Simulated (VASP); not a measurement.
ScGa3:

```
CELL_PARAMETERS angstrom
4.09500 0.00000 0.00000
0.00000 4.09500 0.00000
0.00000 0.00000 4.09500
ATOMIC_POSITIONS crystal
Ga 0.50000 0.50000 0.00000
Ga 0.50000 0.00000 0.50000
Ga 0.00000 0.50000 0.50000
Sc 0.00000 0.00000 0.00000
```

Base run:

- Program: VASP 6.6.1
- Functional: TPSS
- Potentials or basis: VASP PAW PBE potentials, release 64 (Ga_d, Sc_sv)
- Cutoff: 520 eV
- k mesh: 7 × 7 × 7
- Occupations: fermi-dirac, width 0.05 eV
- Spin: no spin polarisation

Its results: pressure -0.9 GPa.

The run is repeated on the same cell with these changes: functional from TPSS to MS2; further incar settings from ALGO = Normal; EDIFF = 1e-06; NBANDS = 33 to ALGO = Normal; EDIFF = 1e-06. What comes out?

Pressure -1.6 GPa.

Caveats: the PAW data sets were made with another functional, which shifts forces and pressure a little.

Wall times with 4 atoms in the input: MS2 band structure, 3.3 min; TPSS band structure, 4.8 min. They ran on one MPI rank of Intel Xeon 6975P-C (Granite Rapids). The times give a sense of scale, and aren't a controlled comparison. The hosts were shared with other jobs.
